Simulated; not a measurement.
**Rb3Sb: further runs on the relaxed cell**

The task here is to estimate one member of a computed series from the others.

Computed with an electronic-structure code (DFT PBE, scalar-relativistic, plane waves, PAW, unless a step's input says otherwise).

1 further run of the same task is left out (set aside as unsound or not needed).

### The starting structure

It takes space group P6_3/mmc (No. 194, hexagonal). The conventional cell has a = 6.421 Å, b = 6.421 Å, c = 11.376 Å, α = 90.00°, β = 90.00°, γ = 120.00°. Rb (site symmetry -6m2) is surrounded by 3 Sb at 3.71 Å and 6 Rb at 4.18 Å. Around Rb (site symmetry 3m) lie 4 Sb at 3.76 to 4.18 Å and 7 Rb at 3.85 to 4.18 Å. Sb (site symmetry -6m2) has 11 Rb at 3.71 to 4.18 Å as nearest neighbours.

As a file:

```
Rb Sb
1.0
     6.42111    0.00000    0.00000
    -3.21055    5.56084    0.00000
     0.00000    0.00000   11.37551
Rb Sb
6 2
Direct
  0.00000 0.00000 0.25000
  0.00000 0.00000 0.75000
  0.33333 0.66667 0.58060
  0.66667 0.33333 0.08060
  0.66667 0.33333 0.41940
  0.33333 0.66667 0.91940
  0.33333 0.66667 0.25000
  0.66667 0.33333 0.75000
```

It goes back to an entry of the Materials Project, which need not be the stable form.

It is the result of an earlier relaxation at this level (volume 50.77 Å³/atom; gap on the mesh: 0.08 eV).

The first run:

Input file input.yaml:

```yaml
crystal:
  lattice:
    - [6.4211060629, 0.0, 0.0]
    - [-3.2105530315, 5.5608409709, 0.0]
    - [0.0, 0.0, 11.3755107229]
  atoms:
    - { symbol: Rb, position: [0.0, 0.0, 0.25] }
    - { symbol: Rb, position: [0.0, 0.0, 0.75] }
    - { symbol: Rb, position: [0.3333333333, 0.6666666667, 0.5805969655] }
    - { symbol: Rb, position: [0.6666666667, 0.3333333333, 0.0805969655] }
    - { symbol: Rb, position: [0.6666666667, 0.3333333333, 0.4194030345] }
    - { symbol: Rb, position: [0.3333333333, 0.6666666667, 0.9194030345] }
    - { symbol: Sb, position: [0.3333333333, 0.6666666667, 0.25] }
    - { symbol: Sb, position: [0.6666666667, 0.3333333333, 0.75] }
basis:
  ecutwfc: 420
kpoints:
  mp_grid: { grid: [6, 6, 4] }
hamiltonian:
  xc: pbesol
scf:
  occupations: { method: gaussian, width: 0.01 }
output:
  forces: true
  stress: true
  eigenvalues: true
relax:
  adjacent_minimum: "off"
  f_tol: 0.005
  max_steps: 50
  cell: { stress_tol: 0.05 }
```

The run is started by

```sh
> dft run input.yaml --threads 4 --pin off --max-ram 10240MiB --backend cpu --events-out ev --progress --plain --runs-dir out
```

Among the steps run: The cell under PBEsol; The cell under PBE+D3(BJ); The cell under LDA.

One of the session's tables, all rows but one given; the rest of the session is left out.

It belongs to the step «Relaxed cells side by side». 

| functional | a (Å) | b (Å) | c (Å) | volume (Å³/atom) | gap on the mesh (eV) |
| --- | --- | --- | --- | --- | --- |
| PBE | 6.421 | 6.421 | 11.376 | 50.77 | 0.08 |
| PBEsol | ? | ? | ? | ? | ? |
| PBE+D3(BJ) | 6.301 | 6.301 | 11.130 | 47.83 | 0.14 |
| LDA | 6.147 | 6.147 | 10.850 | 44.38 | 0.05 |

Estimate the missing values for PBEsol.

The run gave: a (Å): 6.287; b (Å): 6.287; c (Å): 11.117; volume (Å³/atom): 47.56; gap on the mesh (eV): 0.10. In the column «a (Å)» it lies between LDA (6.147) and PBE+D3(BJ) (6.301).

Wall times with 8 atoms in the input, where recorded: PBE cell relaxation, 25 s; PBE+D3(BJ) cell relaxation, 29 s; PBEsol cell relaxation, 31 s; LDA cell relaxation, 33 s. They ran on 4 threads of Intel Xeon at 2.6 GHz (Ice Lake). The times give a sense of scale, and aren't a controlled comparison. The hosts were shared with other jobs. The program was a development build.
